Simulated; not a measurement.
# Work and stress of cleavage in TiAs

Computed with an electronic-structure code, DFT PBEsol, scalar-relativistic, plane waves, PAW. The runs took a 420 eV cutoff, a Γ-centred 15×15×4 mesh and Gaussian smearing (0.15 eV). No spin polarisation. Energies are free energies at this smearing, counted from the undisturbed cell; pressure is positive in compression.

The starting cell (relaxed at this level; it needn't be the usual structure):

```
Ti As
1.0
    -1.80180   -3.12082    0.00000
     1.80180   -3.12082    0.00000
     0.00000    0.00000   12.15543
Ti As
4 4
Direct
  0.00000 0.00000 0.18750
  0.00000 0.00000 0.68750
  0.00000 0.00000 0.43750
  0.00000 0.00000 0.93750
  0.33333 0.33333 0.31250
  0.33333 0.33333 0.81250
  0.66667 0.66667 0.06250
  0.66667 0.66667 0.56250
```

The cut lies on the cell's a–b face, a (0 0 1) plane (indices in the standard cell, whose axes needn't be the Cartesian ones shown) of area 11.25 Å², between layers 1.52 Å apart. Vector c is lengthened by d along the normal with the atoms' Cartesian places fixed: one unrelaxed cut a cell. The traction is positive where the two halves pull on each other.

```csv
d (Å),energy (J/m²),traction (GPa)
-0.30,0.56,-40.3
-0.15,0.13,-17.7
0.00,0.00,-0.1
0.25,0.26,19.0
0.50,0.86,27.8
0.75,1.59,29.6
1.00,2.31,27.4
1.50,3.48,19.1
2.00,4.23,11.4
3.00,4.89,3.3
4.50,5.10,0.4
6.00,5.12,0.1
```

Task: What are the work of separation and the cleavage stress, and do they fit the universal binding curve?

Result: The energy levels off near W ≈ 5.12 J/m² (the traction is down to 0.1 GPa), the energy of the two unrelaxed faces, 2.56 J/m² each on average. The largest sampled traction is 29.6 GPa at d = 0.75 Å, and a parabola through it and its two neighbours peaks at σ_max ≈ 29.6 GPa, d ≈ 0.74 Å. The curve E = W[1 − (1 + d/ℓ)exp(−d/ℓ)] peaks in traction at d = ℓ with σ_max = W/(eℓ); with 1 J/m² per Å = 10 GPa this W and σ_max give ℓ = 0.64 Å. A parabola through that curve at the same three d peaks at 0.65 Å, against 0.74 Å here, a fair fit. Real crystals break at far lower stress, because cracks concentrate it, and on the plane of lowest W, which needn't be this one.

The cut is rigid; relaxing the faces lowers these energies and usually the stresses.

In a metal these slopes depend on the k mesh and the smearing.

Cost: 12 runs of about 14 core-minutes in all, on AMD EPYC 7B13 (Zen 3) (shared hosts).